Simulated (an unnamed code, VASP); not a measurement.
# SiC (Moissanite 3C): VASP beside the unnamed code, part 2 of 2

One calculation is typed for both programs; each brings its own data sets. How far apart do they land? The cell is taken from a series of runs on this material, whose earlier steps may have relaxed, scaled, displaced or heated it; both programs get it as it stands.

VASP 6.6.1 and the unnamed code.

So far: The structure; the unnamed code: zone-centre phonons, LDA.

## (3) VASP: zone-centre phonons, LDA

Level of this step: LDA; plane waves and PAW (C, Si) (VASP).

The same cell, functional (in two slightly different forms) and mesh now go to VASP, with its own data sets.

Lines of VASP's logs that name or quote its potential files are left out.

File INCAR:

```
SYSTEM = SiC
PREC = Accurate
ENCUT = 600
EDIFF = 1E-08
NELM = 120
ISMEAR = 0
SIGMA = 0.01
LREAL = .FALSE.
ALGO = Normal
GGA = PW92
NBANDS = 10
LORBIT = 11
LWAVE = .FALSE.
LCHARG = .FALSE.
ISIF = 2
IBRION = 8
LASPH = .TRUE.
GGA_COMPAT = .FALSE.
EFERMI = MIDGAP
KPAR = 2
```

File POSCAR:

```
SiC
1.0
   -0.0304692801      2.1300673854      2.1883339317
    2.1300673854     -0.0304692801      2.1883339317
    2.0995981053      2.0995981053      0.0000000000
C Si
1 1
Direct
    0.7484584058      0.7484584058      0.7515415942
    0.0015415942      0.0015415942      0.9984584058
```

File KPOINTS:

```
Automatic mesh
0
Gamma
12 12 12
0 0 0
```

The projector-augmented-wave data sets are C and Si (LDA family, release 64).

Launch:

```
mpirun -np 2 vasp_std
```

Numbers of over 12 decimals in the logs are rounded to 6 here.

What it wrote:

```text
[banner, memory and clock lines left out]
running    2 mpi-ranks, on    1 nodes
 distrk:  each k-point on    1 cores,    2 groups
 distr:  one band on    1 cores,    1 groups

 POSCAR found type information on POSCAR C Si
 POSCAR found :  2 types and       2 ions
|                                                                             |
|               ----> ADVICE to this user running VASP <----                  |
|                                                                             |
|     You enforced a specific xc type in the INCAR file but a different       |
|     [... a line on the potential file left out ...]
|     I HOPE YOU KNOW WHAT YOU ARE DOING!                                     |
|                                                                             |

 LDA part: xc-table for (Slater(with rela. corr.)+PW92), standard interpolation
 POSCAR, INCAR and KPOINTS ok, starting setup
 FFT: planning ... GRIDC
 FFT: planning ... GRID_SOFT
 FFT: planning ... GRID
 WAVECAR not read
 entering main loop
       N       E                     dE             d eps       ncg     rms          rms(c)
DAV:   1     0.399561379667E+01    0.39956E+01   -0.43807E+03  5864   0.766E+02
DAV:   2    -0.181197831461E+02   -0.22115E+02   -0.20938E+02  7410   0.119E+02
DAV:   3    -0.187951675297E+02   -0.67538E+00   -0.67414E+00  6664   0.181E+01
DAV:   4    -0.187979780204E+02   -0.28105E-02   -0.28103E-02  6460   0.149E+00
DAV:   5    -0.187979909595E+02   -0.12939E-04   -0.12939E-04  6564   0.922E-02    0.952E+00
DAV:   6    -0.167299970750E+02    0.20680E+01   -0.76335E+00  5888   0.134E+01    0.420E+00
DAV:   7    -0.166473054061E+02    0.82692E-01   -0.42506E-01  6720   0.406E+00    0.186E+00
DAV:   8    -0.166266804121E+02    0.20625E-01   -0.27967E-02  6012   0.109E+00    0.181E-01
DAV:   9    -0.166263134774E+02    0.36693E-03   -0.18407E-03  6926   0.254E-01    0.954E-02
DAV:  10    -0.166263255188E+02   -0.12041E-04   -0.11357E-04  5940   0.723E-02    0.324E-02
DAV:  11    -0.166263261354E+02   -0.61657E-06   -0.32075E-06  6794   0.130E-02    0.150E-02
DAV:  12    -0.166263259076E+02    0.22777E-06   -0.68509E-07  5864   0.476E-03    0.168E-03
DAV:  13    -0.166263259026E+02    0.49782E-08   -0.11835E-07  6318   0.212E-03    0.626E-04
DAV:  14    -0.166263259022E+02    0.42803E-09   -0.32171E-09  2916   0.400E-04
   1 F= -.16626326E+02 E0= -.16626326E+02  d E =0.000000E+00
 Linear response reoptimize wavefunctions to high precision
DAV:   1    -0.166263259022E+02   -0.20123E-10   -0.37125E-10  3154   0.161E-04
 Linear response DOF=           4
 Linear response progress:
  Degree of freedom:   1/  4
       N       E                     dE             d eps       ncg     rms          rms(c)
RMM:   1    -0.127857553793E+00   -0.12786E+00    0.50142E-02 38776   0.209E+00
RMM:   2    -0.124480223491E+00    0.33773E-02   -0.25173E-03 26498   0.412E-01    0.214E-01
RMM:   3    -0.124472536308E+00    0.76872E-05   -0.82146E-04 26242   0.180E-01    0.105E-01
RMM:   4    -0.125564742859E+00   -0.10922E-02   -0.62908E-04 26513   0.150E-01    0.189E-02
RMM:   5    -0.125550226064E+00    0.14517E-04   -0.80975E-06 27932   0.216E-02    0.181E-03
RMM:   6    -0.125559081708E+00   -0.88556E-05   -0.10361E-07 28858   0.243E-03    0.878E-04
RMM:   7    -0.125554829149E+00    0.42526E-05   -0.78928E-09 28665   0.491E-04    0.102E-04
RMM:   8    -0.125555527213E+00   -0.69806E-06   -0.50686E-10 28975   0.103E-04    0.291E-05
RMM:   9    -0.125555450444E+00    0.76769E-07    0.25985E-10 30257   0.279E-05    0.341E-06
RMM:  10    -0.125555469487E+00   -0.19043E-07   -0.74006E-11 29012   0.716E-06    0.176E-06
RMM:  11    -0.125555467613E+00    0.18741E-08    0.43034E-09 23372   0.462E-06    0.168E-07
 first order change of Fermi-energy   0.13471E-03
 force on displaced ion       1 direction 1 : -20.437  -0.670   0.001
 Linear response progress:
  Degree of freedom:   2/  4
       N       E                     dE             d eps       ncg     rms          rms(c)
RMM:   1    -0.127480777424E+00   -0.12748E+00    0.57818E-02 12321   0.209E+00
RMM:   2    -0.124365759239E+00    0.31150E-02   -0.24795E-03  8572   0.409E-01    0.218E-01
RMM:   3    -0.124312337571E+00    0.53422E-04   -0.86655E-04  8408   0.184E-01    0.107E-01
RMM:   4    -0.125404005102E+00   -0.10917E-02   -0.66636E-04  8450   0.154E-01    0.192E-02
RMM:   5    -0.125381635561E+00    0.22370E-04   -0.95068E-06  8927   0.226E-02    0.194E-03
RMM:   6    -0.125390928560E+00   -0.92930E-05   -0.11634E-07  9211   0.257E-03    0.900E-04
RMM:   7    -0.125386578356E+00    0.43502E-05   -0.73444E-09  9203   0.474E-04    0.195E-04
RMM:   8    -0.125386985910E+00   -0.40755E-06   -0.83963E-10  9227   0.131E-04    0.267E-05
RMM:   9    -0.125386808158E+00    0.17775E-06   -0.42138E-10  9658   0.290E-05    0.116E-05
RMM:  10    -0.125386872585E+00   -0.64427E-07   -0.23134E-09  9441   0.134E-05    0.195E-06
RMM:  11    -0.125386874028E+00   -0.14437E-08    0.22384E-10  8708   0.539E-06    0.469E-07
 first order change of Fermi-energy  -0.24013E+01
 force on displaced ion       1 direction 3 :   0.000   0.000 -20.838
 Linear response progress:
  Degree of freedom:   3/  4
       N       E                     dE             d eps       ncg     rms          rms(c)
RMM:   1    -0.164186828655E-01   -0.16419E-01   -0.91624E-03 41801   0.870E-01
RMM:   2    -0.143188936871E-01    0.20998E-02   -0.59412E-04 26685   0.193E-01    0.134E-01
RMM:   3    -0.142237155174E-01    0.95178E-04   -0.50058E-05 27300   0.486E-02    0.764E-02
RMM:   4    -0.143011624273E-01   -0.77447E-04   -0.48681E-05 27523   0.479E-02    0.894E-03
RMM:   5    -0.142927406350E-01    0.84218E-05   -0.12893E-06 28048   0.786E-03    0.132E-03
RMM:   6    -0.142905007142E-01    0.22399E-05   -0.11065E-08 28663   0.765E-04    0.637E-04
RMM:   7    -0.142891320498E-01    0.13687E-05   -0.35874E-09 28696   0.246E-04    0.846E-05
RMM:   8    -0.142892079817E-01   -0.75932E-07   -0.15383E-10 29809   0.424E-05    0.200E-05
RMM:   9    -0.142892303720E-01   -0.22390E-07   -0.15114E-10 29861   0.139E-05    0.322E-06
RMM:  10    -0.142892233808E-01    0.69912E-08    0.22609E-09 27909   0.409E-06    0.954E-07
 first order change of Fermi-energy   0.55854E-05
 force on displaced ion       2 direction 1 : -20.439  -0.672   0.000
 Linear response progress:
  Degree of freedom:   4/  4
       N       E                     dE             d eps       ncg     rms          rms(c)
RMM:   1    -0.164705885189E-01   -0.16471E-01   -0.49173E-03 13067   0.885E-01
RMM:   2    -0.146793424904E-01    0.17912E-02   -0.58973E-04  8664   0.191E-01    0.139E-01
RMM:   3    -0.145897681029E-01    0.89574E-04   -0.62548E-05  8790   0.528E-02    0.786E-02
RMM:   4    -0.146831715660E-01   -0.93403E-04   -0.53546E-05  8804   0.495E-02    0.105E-02
RMM:   5    -0.146810012903E-01    0.21703E-05   -0.85395E-07  9008   0.684E-03    0.228E-03
RMM:   6    -0.146768152391E-01    0.41861E-05   -0.83007E-08  9091   0.199E-03    0.740E-04
RMM:   7    -0.146756329520E-01    0.11823E-05   -0.83736E-09  9174   0.335E-04    0.200E-04
RMM:   8    -0.146753342344E-01    0.29872E-06   -0.16766E-09  9452   0.777E-05    0.292E-05
RMM:   9    -0.146754053047E-01   -0.71070E-07   -0.56102E-10  9527   0.192E-05    0.333E-06
RMM:  10    -0.146753985678E-01    0.67369E-08   -0.16816E-09  9614   0.572E-06    0.186E-06
 first order change of Fermi-energy   0.24021E+01
 force on displaced ion       2 direction 3 :   0.000   0.000 -20.839
 Linear response finished
```

From OUTCAR (step 3):

```text
ion  position               nearest neighbor table
   1  0.748  0.748  0.752-   2 1.85   2 1.85   2 1.87   2 1.87
   2  0.002  0.002  0.998-   1 1.85   1 1.85   1 1.87   1 1.87

  LATTYP: Found a body centered orthorhombic cell.
 ALAT       =     2.9692801160
 B/A-ratio  =     1.0290239166
 C/A-ratio  =     1.4739828148

 Subroutine GETGRP returns: Found  4 space group operations
 (whereof  4 operations were pure point group operations)

The static configuration has the point symmetry C_2v.

 Found    280 irreducible k-points:

   k-points           NKPTS =    280   k-points in BZ     NKDIM =    280   number of bands    NBANDS=     10

   dimension x,y,z NGX =    24 NGY =   24 NGZ =   24
   dimension x,y,z NGXF=    48 NGYF=   48 NGZF=   48

   ENCUT  =  600.0 eV  44.10 Ry    6.64 a.u.   6.10  6.10  5.93*2*pi/ulx,y,z

   NELECT =       8.0000    total number of electrons

 k-points in reciprocal lattice and weights: Automatic mesh
   0.00000000  0.00000000  0.00000000       0.001
   0.08333333  0.00000000  0.00000000       0.002
   0.16666667 -0.00000000  0.00000000       0.002
   0.25000000 -0.00000000  0.00000000       0.002
   0.33333333  0.00000000  0.00000000       0.002
   0.41666667 -0.00000000  0.00000000       0.002
   0.50000000 -0.00000000  0.00000000       0.001
   0.08333333  0.08333333  0.00000000       0.001
   0.16666667  0.08333333  0.00000000       0.002
[...]
0.25000000  0.25000000  0.50000000       0.001
  -0.25000000  0.25000000  0.50000000       0.001

 average (electrostatic) potential at core
       1 -48.4393       2 -81.3670

  Total        0.9451289      0.9451289     -0.0074867      0.9560452      0.0000000      0.0000000
  in kB       76.2711350     76.2711350     -0.6041674     77.1520773      0.0000000      0.0000000
  external PRESSURE =      50.6460342 kB  Pullay stress =       0.0000000 kB

  energy-cutoff  :      600.00
  volume of cell :       19.85
      direct lattice vectors                 reciprocal lattice vectors
    -0.030469280  2.130067385  2.188333932    -0.231423983  0.231423983  0.228484324
     2.130067385 -0.030469280  2.188333932     0.231423983 -0.231423983  0.228484324
     2.099598105  2.099598105  0.000000000     0.238140813  0.238140813 -0.228484324

 POSITION                                       TOTAL-FORCE (eV/Angst)
 -----------------------------------------------------------------------------------
      3.14940      3.14940      3.27575        -0.000000     -0.000000      0.000393
      2.09960      2.09960      0.00675         0.000000      0.000000     -0.000393
 -----------------------------------------------------------------------------------
    total drift:                                0.000000      0.000000     -0.000027

 Eigenvectors and eigenvalues of the dynamical matrix
 ----------------------------------------------------

   1 f  =   24.762604 THz   155.588031 2PiTHz  825.991566 cm-1   102.409856 meV
             X         Y         Z           dx          dy          dz
      3.149397  3.149397  3.275754     0.591778    0.591778    0.000000
      2.099598  2.099598  0.006747    -0.387038   -0.387038    0.000000

   2 f  =   24.604114 THz   154.592205 2PiTHz  820.704886 cm-1   101.754392 meV
             X         Y         Z           dx          dy          dz
      3.149397  3.149397  3.275754     0.000000    0.000000    0.836922
      2.099598  2.099598  0.006747     0.000000    0.000000   -0.547322

   3 f  =   23.963120 THz   150.564723 2PiTHz  799.323642 cm-1    99.103456 meV
             X         Y         Z           dx          dy          dz
      3.149397  3.149397  3.275754     0.591797   -0.591797    0.000000
      2.099598  2.099598  0.006747    -0.387009    0.387009    0.000000

   4 f/i=    0.000120 THz     0.000753 2PiTHz    0.003999 cm-1     0.000496 meV
             X         Y         Z           dx          dy          dz
      3.149397  3.149397  3.275754    -0.387009    0.387009    0.000000
      2.099598  2.099598  0.006747    -0.591797    0.591798    0.000000

   5 f/i=    0.000136 THz     0.000855 2PiTHz    0.004540 cm-1     0.000563 meV
             X         Y         Z           dx          dy          dz
      3.149397  3.149397  3.275754     0.000000    0.000000   -0.547322
      2.099598  2.099598  0.006747     0.000000    0.000000   -0.836922

   6 f/i=    0.001098 THz     0.006900 2PiTHz    0.036629 cm-1     0.004541 meV
             X         Y         Z           dx          dy          dz
      3.149397  3.149397  3.275754     0.387038    0.387038    0.000000
      2.099598  2.099598  0.006747     0.591778    0.591778    0.000000

 ELASTIC MODULI CONTR FROM IONIC RELAXATION (kBar)
 Direction    XX          YY          ZZ          XY          YZ          ZX
 --------------------------------------------------------------------------------
 XX          -3.0815     -3.0815     -4.8340    -32.8292      0.0000      0.0000
 YY          -3.0815     -3.0815     -4.8340    -32.8292      0.0000      0.0000
 ZZ          -4.8340     -4.8340     -7.5832    -51.4994      0.0000      0.0000
 XY         -32.8292    -32.8292    -51.4994   -349.7450      0.0000      0.0000
 YZ           0.0000      0.0000      0.0000      0.0000   -358.2759    -78.4816
 ZX           0.0000      0.0000      0.0000      0.0000    -78.4816   -351.7260
 --------------------------------------------------------------------------------
```

Energies printed during the response cycles are not total energies of the cell.

## (4) Side by side

Known differences besides the potentials themselves: fixed occupations in the unnamed code, narrow Gaussian smearing in VASP; the cutoff is 420 eV in the unnamed code and 600 eV in VASP; VASP's log shows a relativistic correction to its local exchange, the unnamed code's none. Total energies have different zeros and are not compared.

Both answers:

```csv
quantity,unnamed code,VASP,difference
optical mode 1 (cm⁻¹),800.0,799.3,+0.08 %
optical mode 2 (cm⁻¹),821.5,820.7,+0.09 %
optical mode 3 (cm⁻¹),826.9,826.0,+0.11 %
```

Modes are paired by rising frequency, not by their patterns, so a pair may set unlike modes beside each other; they are those without the splitting of longitudinal modes.

## (5) What came out

```
r.m.s. difference of the optical zone-centre modes, each program's sorted by frequency (zone-centre phonons, LDA) : 0.77 cm⁻¹
```

The r.m.s. difference of the optical zone-centre modes, each program's sorted by frequency is 0.77 cm⁻¹ (zone-centre phonons, LDA). How closely two codes agree says nothing of how well the functional describes the real material.

[Lines on the potential files, build, host, timing and source positions are cut from VASP's logs without a mark.]

[Logs are printed without paths, hosts, clocks, repeated set-up lines and the standing remarks that a program may print on its own settings, such as how far it seeks lower states.]

[Hosts, paths, dates, database ids (printed as entryN), source tags and the programs' standing remarks are cut or masked in the printed files.]

[VASP runs that did not converge can be left out without a line of their own.]
